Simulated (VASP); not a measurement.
# InAs (P6_3mc) in VASP: notebook

The runs below take InAs through band structure, with PBE.

Everything below comes from runs of VASP 6.6.1. Logs are shortened: lines on timing, memory, paths and dates and some standing lists are left out, and cuts for length are marked.

## 1. Starting point

The structure is hexagonal, space group P6_3mc (No. 186). Conventional cell: a = 4.311 Å, b = 4.311 Å, c = 7.089 Å, α = 90.00°, β = 90.00°, γ = 120.00°. In (site symmetry 3m) has 4 As at 2.64 to 2.65 Å as nearest neighbours. As (site symmetry 3m) is surrounded by 4 In at 2.64 to 2.65 Å.

Measurements of this composition are mostly on another form, of space group No. 216.

## 2. Band structure, PBE

Contents of POSCAR:

```
InAs
1.0
    4.3113997005      0.0000000000      0.0000000000
   -2.1556998503      3.7337816665      0.0000000000
    0.0000000000      0.0000000000      7.0887855800
In As
2 2
Direct
    0.3333333333      0.6666666667      0.0005881400
    0.6666666667      0.3333333333      0.5005881400
    0.3333333333      0.6666666667      0.3749118600
    0.6666666667      0.3333333333      0.8749118600
```

Contents of INCAR.step1:

```
ALGO     = Normal         # electronic algorithm
EDIFF    = 1E-6           # SCF threshold, eV
ENCUT    = 600            # plane-wave cutoff, eV
GGA      = PE             # functional
ISIF     = 2              # what is computed and relaxed
ISMEAR   = -1             # smearing method
LASPH    = True           # aspherical terms in the spheres
LCHARG   = True           # write CHGCAR
LREAL    = False          # projectors in reciprocal space
LWAVE    = False          # write WAVECAR
NELM     = 100            # most SCF steps
PREC     = Accurate       # precision mode
SIGMA    = 0.05           # smearing width, eV
```

Contents of KPOINTS.step1:

```
k-points
0
Gamma
  7 7 4
```

Contents of INCAR.step2:

```
ALGO     = Normal         # electronic algorithm
EDIFF    = 1E-6           # SCF threshold, eV
ENCUT    = 600            # plane-wave cutoff, eV
GGA      = PE             # functional
ICHARG   = 11             # starting density
ISIF     = 2              # what is computed and relaxed
ISMEAR   = 0              # smearing method
LASPH    = True           # aspherical terms in the spheres
LCHARG   = False          # write CHGCAR
LREAL    = False          # projectors in reciprocal space
LWAVE    = False          # write WAVECAR
NELM     = 100            # most SCF steps
PREC     = Accurate       # precision mode
SIGMA    = 0.05           # smearing width, eV
```

Contents of KPOINTS.step2:

```
path GMKGALHA,LM,KH
15
line-mode
reciprocal
 0.0000000000  0.0000000000  0.0000000000  G
 0.5000000000  0.0000000000  0.0000000000  M

 0.5000000000  0.0000000000  0.0000000000  M
 0.3333333333  0.3333333333  0.0000000000  K

 0.3333333333  0.3333333333  0.0000000000  K
 0.0000000000  0.0000000000  0.0000000000  G

 0.0000000000  0.0000000000  0.0000000000  G
 0.0000000000  0.0000000000  0.5000000000  A

 0.0000000000  0.0000000000  0.5000000000  A
 0.5000000000  0.0000000000  0.5000000000  L

 0.5000000000  0.0000000000  0.5000000000  L
 0.3333333333  0.3333333333  0.5000000000  H

 0.3333333333  0.3333333333  0.5000000000  H
 0.0000000000  0.0000000000  0.5000000000  A

 0.5000000000  0.0000000000  0.5000000000  L
 0.5000000000  0.0000000000  0.0000000000  M

 0.3333333333  0.3333333333  0.0000000000  K
 0.3333333333  0.3333333333  0.5000000000  H
```

Potentials or basis: VASP PAW PBE potentials, release 64 (In_d_GW, As_GW).

Launch:

```console
$ cat potpaw_PBE.64/In_d_GW/POTCAR potpaw_PBE.64/As_GW/POTCAR > POTCAR
$ cp INCAR.step1 INCAR
$ cp KPOINTS.step1 KPOINTS
$ mpirun -np 1 vasp_std > vasp.out
$ cp INCAR.step2 INCAR
$ cp KPOINTS.step2 KPOINTS
$ mpirun -np 1 vasp_std > vasp.out
```

OUTCAR:

```text
EDIFF = 1E-6
   ENCUT = 600
   GGA = PE
   ICHARG = 11
   ISIF = 2
   ISMEAR = 0
   LASPH = True
   LREAL = False
   NELM = 100
   PREC = Accurate

 ion  position               nearest neighbor table
   1  0.333  0.667  0.001-   4 2.64   4 2.64   4 2.64   3 2.65
   2  0.667  0.333  0.501-   3 2.64   3 2.64   3 2.64   4 2.65
   3  0.333  0.667  0.375-   2 2.64   2 2.64   2 2.64   1 2.65
   4  0.667  0.333  0.875-   1 2.64   1 2.64   1 2.64   2 2.65

  LATTYP: Found a hexagonal cell.
 ALAT       =     4.3113997005
 C/A-ratio  =     1.6441958697

  Lattice vectors:

 A1 = (   4.3113997005,   0.0000000000,   0.0000000000)
 A2 = (  -2.1556998503,   3.7337816665,   0.0000000000)
 A3 = (   0.0000000000,   0.0000000000,   7.0887855800)

Analysis of symmetry for initial positions (statically):
=====================================================================
 Subroutine PRICEL returns:
 Original cell was already a primitive cell.

 Routine SETGRP: Setting up the symmetry group for a
 hexagonal supercell.

 Subroutine GETGRP returns: Found 12 space group operations
 (whereof  6 operations were pure point group operations)
 out of a pool of 24 trial point group operations.

The static configuration has the point symmetry C_3v.
 The point group associated with its full space group is C_6v.

Analysis of symmetry for dynamics (positions and initial velocities):
=====================================================================
 Subroutine PRICEL returns:
 Original cell was already a primitive cell.

 Routine SETGRP: Setting up the symmetry group for a
 hexagonal supercell.

 Subroutine GETGRP returns: Found 12 space group operations
 (whereof  6 operations were pure point group operations)
 out of a pool of 24 trial point group operations.

The dynamic configuration has the point symmetry C_3v.
 The point group associated with its full space group is C_6v.

 Subroutine INISYM returns: Found 12 space group operations
 (whereof  6 operations are pure point group operations),
 and found     1 'primitive' translations

----------------------------------------------------------------------------------------

                                     Primitive cell

  volume of cell :     114.1140

  direct lattice vectors                    reciprocal lattice vectors
     4.311399700  0.000000000  0.000000000     0.231943236  0.133912490  0.000000000
    -2.155699850  3.733781667  0.000000000     0.000000000  0.267824980  0.000000000
     0.000000000  0.000000000  7.088785580     0.000000000  0.000000000  0.141067887

  length of vectors
     4.311399700  4.311399701  7.088785580     0.267824980  0.267824980  0.141067887

  position of ions in fractional coordinates (direct lattice)
     0.333333333  0.666666667  0.000588140
     0.666666667  0.333333333  0.500588140
     0.333333333  0.666666667  0.374911860
     0.666666667  0.333333333  0.874911860

  ion indices of the primitive-cell ions
   primitive index   ion index
                 1           1
                 2           2
                 3           3
                 4           4

----------------------------------------------------------------------------------------

 KPOINTS: path GMKGALHA,LM,KH

Interpolating k-points between supplied coordinates.

 Line segments in fractional coordinates (reciprocal lattice):
    0.000000  0.000000  0.000000  ...  0.500000  0.000000  0.000000
    0.500000  0.000000  0.000000  ...  0.333333  0.333333  0.000000
    0.333333  0.333333  0.000000  ...  0.000000  0.000000  0.000000
    0.000000  0.000000  0.000000  ...  0.000000  0.000000  0.500000
    0.000000  0.000000  0.500000  ...  0.500000  0.000000  0.500000
    0.500000  0.000000  0.500000  ...  0.333333  0.333333  0.500000
    0.333333  0.333333  0.500000  ...  0.000000  0.000000  0.500000
    0.500000  0.000000  0.500000  ...  0.500000  0.000000  0.000000
    0.333333  0.333333  0.000000  ...  0.333333  0.333333  0.500000

 Generated    15 points on each line segment, for a total of    135 k-points:

 Following reciprocal coordinates:
            Coordinates               Weight
  0.000000  0.000000  0.000000      0.007407
  0.035714  0.000000  0.000000      0.007407
  0.071429  0.000000  0.000000      0.007407
  0.107143  0.000000  0.000000      0.007407
  0.142857  0.000000  0.000000      0.007407
  0.178571  0.000000  0.000000      0.007407
[... 16 lines left out ...]
  0.416667  0.166667  0.000000      0.007407
  0.404762  0.190476  0.000000      0.007407
 [... further k-points ...]
   k-points           NKPTS =    135   k-points in BZ     NKDIM =    135   number of bands    NBANDS=     22
   number of dos      NEDOS =    301   number of ions     NIONS =      4
   total plane-waves  NPLWV =  77760
   dimension x,y,z NGX =    36 NGY =   36 NGZ =   60
   dimension x,y,z NGXF=    72 NGYF=   72 NGZF=  120
   ions per type =               2   2
   NGX,Y,Z   is equivalent  to a cutoff of  13.88, 13.88, 14.07 a.u.
   NGXF,Y,Z  is equivalent  to a cutoff of  27.76, 27.76, 28.14 a.u.
 SYSTEM =  unknown system
   PREC   = accura    normal or accurate (medium, high low for compatibility)
   ISTART =      0    job   : 0-new  1-cont  2-samecut
   ICHARG =     11    charge: 1-file 2-atom 10-const
   ISPIN  =      1    spin polarized calculation?
   LNONCOLLINEAR =      F non collinear calculations
   LSORBIT =      F    spin-orbit coupling
   LASPH  =      T    aspherical Exc in radial PAW
   ENCUT  =  600.0 eV  44.10 Ry    6.64 a.u.   8.61  8.61 14.16*2*pi/ulx,y,z
   NELM   =    100;   NELMIN=  2; NELMDL=  0     # of ELM steps
   EDIFF  = 0.1E-05   stopping-criterion for ELM
   LREAL  =      F    real-space projection
   EDIFFG = 0.1E-04   stopping-criterion for IOM
   NSW    =      0    number of steps for IOM
   IBRION =     -1    ionic relax: 0-MD 1-quasi-New 2-CG
   NFREE  =      0    steps in history (QN), initial steepest desc. (CG)
   ISIF   =      2    stress and relaxation
   ISYM   =      2    0-nonsym 1-usesym 2-fastsym
   POTIM  = 0.5000    time-step for ionic-motion
   TEBEG  =    0.0;   TEEND  =   0.0 temperature during run
   PSTRESS=    0.0 pullay stress
   NELECT =      36.0000    total number of electrons
   NUPDOWN=      -1.0000    fix difference up-down
   EMIN   =  10.00;   EMAX   =-10.00  energy-range for DOS
   EFERMI =   0.00;   METHOD = LEGACY
   ISMEAR =     0;   SIGMA  =   0.05  broadening in eV -4-tet -1-fermi 0-gaus
   EFERMI_NEDOS =   21; number of points for ismear=-14 and -15
   IALGO  =     38    algorithm
   IMIX   =      4    mixing-type and parameters
     AMIX     =   0.40;   BMIX     =  1.00
     AMIX_MAG =   1.60;   BMIX_MAG =  1.00
  volume/ion in A,a.u.               =      28.53       192.52
  Fermi-wavevector in a.u.,A,eV,Ry     =   1.114455  2.106015 16.898580  1.242011
  Thomas-Fermi vector in A             =   2.251050
   LORBIT       =      0    0 simple, 1 ext, 2 COOP (PROOUT), +10 PAW based schemes
   GGA     = PE    functional components
   LHFCALC =     F    Hartree Fock is set to
   AEXX    =    0.0000 exact exchange contribution
   IVDW    =     0    specifies the selected vdW correction
   LEPSILON=     F    determine dielectric tensor
   LRPA    =     F    only Hartree local field effects (RPA)
 non-spin polarized calculation
 Gauss-broadening in eV      SIGMA  =   0.05
  energy-cutoff  :      600.00
  volume of cell :      114.11
 maximum number of plane-waves:      3841
 NGX is ok and might be reduce to    36

 number of electron      35.9999995 magnetization

 Free energy of the ion-electron system (eV)
  ---------------------------------------------------
  ext. energy  EPLUGINS =         0.00000000
  ---------------------------------------------------
  free energy    TOTEN  =       -14.21931822 eV

  energy without entropy =      -14.21699691  energy(sigma->0) =      -14.21815757

 E-fermi :   3.2799     XC(G=0):  -8.9581

 val. band max:        3.2620623525   @ k =   0.0000   0.0000   0.0000
 cond. band min:       3.3076553418   @ k =   0.0000   0.0000   0.0357
 fundamental gap:      0.0455929894
 Fermi energy:         3.2799150624

 k-point     1 :       0.0000    0.0000    0.0000
  band No.  band energies     occupation
      1     -11.2436      2.00000
      2     -11.1360      2.00000
      3     -11.1320      2.00000
      4     -11.1320      2.00000
      5     -11.1142      2.00000
      6     -11.1142      2.00000
[... 14 lines left out ...]
     21       7.0021      0.00000
     22       7.0452      0.00000

 k-point     2 :       0.0357    0.0000    0.0000
  band No.  band energies     occupation
      1     -11.2443      2.00000
      2     -11.1357      2.00000
      3     -11.1333      2.00000
      4     -11.1315      2.00000
      5     -11.1136      2.00000
      6     -11.1136      2.00000
[... 14 lines left out ...]
     21       6.9742      0.00000
     22       7.1307      0.00000

 k-point     3 :       0.0714    0.0000    0.0000
  band No.  band energies     occupation
      1     -11.2464      2.00000
      2     -11.1386      2.00000
      3     -11.1337      2.00000
      4     -11.1301      2.00000
      5     -11.1119      2.00000
      6     -11.1119      2.00000
[... 14 lines left out ...]
     21       6.8826      0.00000
     22       7.1116      0.00000
[... 476 lines left out ...]
 k-point    23 :       0.4167    0.1667    0.0000
  band No.  band energies     occupation
      1     -11.2863      2.00000
      2     -11.2540      2.00000
      3     -11.1105      2.00000
      4     -11.0975      2.00000
      5     -11.0756      2.00000
      6     -11.0711      2.00000
[... 14 lines left out ...]
     21       6.3258      0.00000
     22       8.3560      0.00000

 k-point    24 :       0.4048    0.1905    0.0000
  band No.  band energies     occupation
      1     -11.2844      2.00000
      2     -11.2559      2.00000
      3     -11.1112      2.00000
      4     -11.0952      2.00000
      5     -11.0763      2.00000
      6     -11.0721      2.00000
[... 14 lines left out ...]
     21       6.5010      0.00000
     22       8.3929      0.00000

 [... further k-points ...]

------------------------ aborting loop because EDIFF is reached ----------------------------------------

  FORCE on cell =-STRESS in cart. coord.  units (eV):
  Direction    XX          YY          ZZ          XY          YZ          ZX
  --------------------------------------------------------------------------------------
  -------------------------------------------------------------------------------------
  Total        3.6636512      3.6636512      1.5750512     -0.0000000      0.0000000     -0.0000000
  in kB       51.4381873     51.4381873     22.1139440     -0.0000000      0.0000000     -0.0000000
  external PRESSURE =      41.6634395 kB  Pullay stress =       0.0000000 kB

 VOLUME and BASIS-vectors are now :
 -----------------------------------------------------------------------------
  energy-cutoff  :      600.00
  volume of cell :      114.11
      direct lattice vectors                 reciprocal lattice vectors
     4.311399700  0.000000000  0.000000000     0.231943236  0.133912490  0.000000000
    -2.155699850  3.733781667  0.000000000     0.000000000  0.267824980  0.000000000
     0.000000000  0.000000000  7.088785580     0.000000000  0.000000000  0.141067887

 POSITION                                       TOTAL-FORCE (eV/Angst)
 -----------------------------------------------------------------------------------
     -0.00000      2.48919      0.00417         0.000000     -0.000000      0.249241
      2.15570      1.24459      3.54856        -0.000000      0.000000      0.249241
     -0.00000      2.48919      2.65767         0.000000     -0.000000     -0.249241
      2.15570      1.24459      6.20206         0.000000      0.000000     -0.249241
 -----------------------------------------------------------------------------------
    total drift:                               -0.000000      0.000000     -0.052427

  FREE ENERGIE OF THE ION-ELECTRON SYSTEM (eV)
  ---------------------------------------------------
  free  energy   TOTEN  =       -14.2193182210 eV

  energy  without entropy=      -14.2169969100  energy(sigma->0) =      -14.21815757
```

Run time: 3.8 min. Hardware: 1 thread of Intel Xeon 6975P-C (Granite Rapids), shared host; peak memory 0.6 GiB.

Results:

| Item | Value |
| --- | --- |
| Band gap along the path | none (metal or under the smearing width) |

Levels at the corners of the path, in eV from the Fermi level:
| point | band 16 | band 17 | band 18 | band 19 | band 20 | band 21 |
| --- | --- | --- | --- | --- | --- | --- |
| Γ | -0.38 | -0.12 | -0.02 | -0.02 | 0.64 | 3.72 |
| M | -2.27 | -1.91 | -1.01 | 1.60 | 2.00 | 3.58 |
| M | -2.27 | -1.91 | -1.01 | 1.60 | 2.00 | 3.58 |
| K | -2.49 | -2.49 | -2.26 | 2.54 | 3.98 | 3.99 |
| K | -2.49 | -2.49 | -2.26 | 2.54 | 3.98 | 3.98 |
| Γ | -0.38 | -0.12 | -0.02 | -0.02 | 0.64 | 3.72 |
| Γ | -0.38 | -0.12 | -0.02 | -0.02 | 0.64 | 3.72 |
| A | -0.58 | -0.58 | -0.58 | 1.18 | 1.18 | 4.35 |
| A | -0.58 | -0.58 | -0.58 | 1.18 | 1.18 | 4.35 |
| L | -1.83 | -1.73 | -1.73 | 1.36 | 1.36 | 3.11 |
| L | -1.83 | -1.73 | -1.73 | 1.36 | 1.36 | 3.11 |
| H | -3.12 | -1.45 | -1.45 | 2.07 | 2.07 | 4.55 |
| H | -3.12 | -1.45 | -1.45 | 2.07 | 2.07 | 4.55 |
| A | -0.58 | -0.58 | -0.58 | 1.18 | 1.18 | 4.35 |
| L | -1.83 | -1.73 | -1.73 | 1.36 | 1.36 | 3.11 |
| M | -2.27 | -1.91 | -1.01 | 1.60 | 2.00 | 3.58 |
| K | -2.49 | -2.49 | -2.26 | 2.54 | 3.98 | 3.98 |
| H | -3.12 | -1.45 | -1.45 | 2.07 | 2.07 | 4.55 |

Caveat: the log is that of the step along the path at fixed density, whose energy, stress, charges and moments have no meaning; spin-orbit coupling is left out, which moves the levels of the heavy elements; this crystal is a semiconductor, whose small gap the functional closes, so the metal is an error of the method.

(Continued in part 2 of 2.)
